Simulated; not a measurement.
SiO2:

```
Si O
1.0
    -5.10850    3.97895    2.47825
     5.10850   -3.97895    2.47825
     5.10850    3.97895   -2.47825
Si O
4 8
Direct
  0.14340 0.89817 0.04157
  0.85660 0.10183 0.95843
  0.14340 0.60183 0.74523
  0.85660 0.39817 0.25477
  0.90569 0.90569 0.00000
  0.90569 0.40569 0.50000
  0.03390 0.70843 0.82547
  0.88296 0.20843 0.17453
  0.12464 0.73590 0.23008
  0.50582 0.89456 0.76992
  0.12464 0.39456 0.88874
  0.50582 0.23590 0.11126
```

Below is the output of the program for this cell. Logs are shortened: lines on timing, memory, paths and dates and some standing lists are left out, and cuts for length are marked.

```text
Warning: basis.ecutwfc = 250 eV is below the records' recommended 420 eV, and the density's cutoff is lower with it unless basis.ecutrho_ratio is high enough to keep the records' density cutoff: compare with a run at a higher cutoff
Warning: RAYON_NUM_THREADS=4 ignored (pool sized by the plan → 4); use --threads N
Engine: dft, aarch64-unknown-linux-gnu
Pseudopotentials: kind: paw
Pseudopotential: Si, paw, valence charge 4, recommended cutoff 420 eV (normal), Si.paw
Pseudopotential: O, paw, valence charge 6, recommended cutoff 420 eV (normal), O.paw
Functional definition: PBE
  parameter kappa = 0.804
  parameter beta = 0.06672455060314922
  exchange = pbe_x(kappa = kappa, mu = beta*pi^2/3)
  correlation = pbe_c(beta = beta)
Crystal: 12 atoms, lattice volume = 201.496 Å³
Basis set: ecut = 250 eV, 1785 PW (Γ), exchange–correlation on 72×72×72 points (8 copies of the dense FFT grid, shifted against one another)
Bands: 44, of which v1, the nominal top of the filled ones, is band 32 counted from 1 (31 counted from 0)
Symmetry: 4 space group operations
Space group: Ima2 (ITA 46), of the structure as read, at distance tolerance 5.9e-5 Å
k-points: 46 of 216 (time reversal used)
Non-local potential: Si, projectors of the file, l = 0: 2, l = 1: 2, l = 2: 2
Non-local potential: O, projectors of the file, l = 0: 2, l = 1: 2, l = 2: 1
PAW form: soft (Blöchl's): semilocal exchange-correlation on the pseudo side does not see the compensation charge
PAW one-centre angular grid: Si, 110 points (default); XC on 64 Gauss nodes
[... 23 lines left out ...]
  E_kinetic    = 1667.128590
  E_local      = -5681.600575  (includes V_loc(G=0)·N_el)
  E_nonlocal   = 425.632004
  E_hartree    = 2200.114187
  E_xc         = -835.405241
  E_vxc        = -971.960350  (∫ρ·V_xc dr)
  E_paw        = -3304.740951  (= ΣΔE_a)
  E_vpaw       = -285.143053  (= ΣTr[D̂ρ^β])
  E_aug_tail   = 0.112462  (compensation charges beyond the density's cutoff)
  E_ewald      = -1552.300889
  E_smearing   = -0.000000  (= −TS)
  E_closure    = -0.000000  (closes the sum)
  Σ components = -7081.060413   (vs F -7081.060413, Δ=0.00e0)
--- Forces (eV/Å), atoms counted from 1 ---
  atom   1  Si     0.15685578    -0.10831685     0.03393911
  atom   2  Si    -0.15685578     0.10831685     0.03393911
  atom   3  Si    -0.15685578    -0.10831685     0.03393911
  atom   4  Si     0.15685578     0.10831685     0.03393911
  atom   5  O      0.00000000    -0.00000000    -0.05465247
  atom   6  O      0.00000000    -0.00000000    -0.05465247
  atom   7  O      0.00000000    -0.64288374    -0.26561543
  atom   8  O      0.00000000     0.64288374    -0.26561543
  atom   9  O      0.27880029     0.34286591     0.12620314
  atom  10  O     -0.27880029    -0.34286591     0.12620314
  atom  11  O     -0.27880029     0.34286591     0.12620314
  atom  12  O      0.27880029    -0.34286591     0.12620314
  max |Σ_I F_I| component: 3.32e-5 eV/Å
--- Stress (GPa, compression-positive) ---
        4.974732       0.000000       0.000000
        0.000000       5.582851       0.000000
        0.000000       0.000000       4.542666
  P = ⅓ Tr σ = 5.0334 GPa (50.334 kbar)
--- Band table (eV; the first three rows and the last of 46) ---
  k-point 0: bands = ["-19.7223", "-18.7685", "-18.3054", "-18.2535", "-17.7484", "-17.6838", "-17.6729", "-17.6347", "-8.1596", "-7.9546", "-7.4992", "-5.5699", "-5.5170", "-5.2272", "-5.2233", "-4.7010", "-3.5253", "-2.8452", "-2.5572", "-2.3271", "-2.0363", "-1.9085", "-1.8347", "-1.7111", "-1.5233", "-1.3628", "-1.2852", "-1.1240", "-0.9109", "-0.6792", "-0.4940", "-0.3065", "5.5423", "9.0350", "9.1787", "9.3051", "9.3825", "9.6486", "9.6662", "9.8995", "10.0524"]
  k-point 1: bands = ["-19.6934", "-18.8585", "-18.3703", "-18.1371", "-17.7381", "-17.6919", "-17.6677", "-17.6365", "-8.3673", "-7.9587", "-7.2544", "-5.6110", "-5.4982", "-5.2595", "-5.2066", "-4.7616", "-3.5197", "-2.8771", "-2.5624", "-2.3344", "-2.0808", "-1.9841", "-1.9079", "-1.7361", "-1.5472", "-1.3648", "-1.3492", "-1.0510", "-0.9385", "-0.7019", "-0.4928", "-0.2907", "5.7180", "8.5763", "9.1418", "9.2872", "9.3338", "9.6133", "9.8010", "10.1061", "10.2674"]
  k-point 2: bands = ["-19.6169", "-19.0296", "-18.3976", "-18.0275", "-17.7087", "-17.6991", "-17.6627", "-17.6414", "-8.6167", "-7.9562", "-6.8879", "-5.7115", "-5.4299", "-5.2626", "-5.1323", "-4.8848", "-3.4825", "-2.9263", "-2.5633", "-2.3278", "-2.2581", "-2.0587", "-1.8828", "-1.7605", "-1.5828", "-1.4254", "-1.3395", "-0.9924", "-0.8994", "-0.7072", "-0.4234", "-0.2521", "6.1920", "7.8083", "9.0610", "9.2437", "9.4010", "9.7455", "9.8257", "10.1594", "10.4119"]
  k-point 45: bands = ["-19.3362", "-19.2683", "-18.7661", "-17.7206", "-17.6961", "-17.6698", "-17.6579", "-17.6425", "-9.2158", "-7.3107", "-6.3587", "-6.1620", "-5.6386", "-5.3063", "-5.1253", "-4.7100", "-3.4115", "-3.1472", "-2.5875", "-2.4467", "-2.2269", "-2.1817", "-2.0150", "-1.8251", "-1.5387", "-1.4860", "-1.2403", "-1.1491", "-1.0399", "-0.6456", "-0.1703", "-0.1508", "7.4488", "7.5796", "8.2159", "8.4688", "9.2518", "9.5095", "10.1622", "10.6283", "10.6632"]
```

Write the input and the command behind it.

Single point with PBE, no spin polarisation. The files as run (others can give the same):

input.yaml
```yaml
crystal:
  lattice:
    - [-5.1085, 3.97895, 2.47825]
    - [5.1085, -3.97895, 2.47825]
    - [5.1085, 3.97895, -2.47825]
  atoms:
    - { symbol: Si, position: [0.1434, 0.89817, 0.04157] }
    - { symbol: Si, position: [0.8566, 0.10183, 0.95843] }
    - { symbol: Si, position: [0.1434, 0.60183, 0.74523] }
    - { symbol: Si, position: [0.8566, 0.39817, 0.25477] }
    - { symbol: O, position: [0.90569, 0.90569, 0.0] }
    - { symbol: O, position: [0.90569, 0.40569, 0.5] }
    - { symbol: O, position: [0.0339, 0.70843, 0.82547] }
    - { symbol: O, position: [0.88296, 0.20843, 0.17453] }
    - { symbol: O, position: [0.12464, 0.7359, 0.23008] }
    - { symbol: O, position: [0.50582, 0.89456, 0.76992] }
    - { symbol: O, position: [0.12464, 0.39456, 0.88874] }
    - { symbol: O, position: [0.50582, 0.2359, 0.11126] }
hamiltonian:
  xc: pbe
  pseudopotentials: { kind: paw }
kpoints:
  mp_grid: { grid: [6, 6, 6] }
scf:
  occupations: { method: fermi_dirac, width: 0.05 }
basis:
  ecutwfc: "250 eV"
output:
  forces: true
  stress: true
  eigenvalues: true
```

Potentials or basis: built-in PAW.
Run with:
```bash
$ dft run input.yaml --threads 4 --pin off --max-ram 11264MiB --backend cpu --events-out ev --progress --plain --runs-dir out
```

Caveat: the pressure holds a Pulay correction of +54.3 GPa for the finite cutoff; the cutoff lies under the one recommended for these potentials.

The PBE single point behind this (12 atoms in its input) took 5.5 s of wall time on 4 threads of Arm Neoverse V1, with a peak memory of 0.43 GiB. The host was shared with other jobs. The program was a development build.
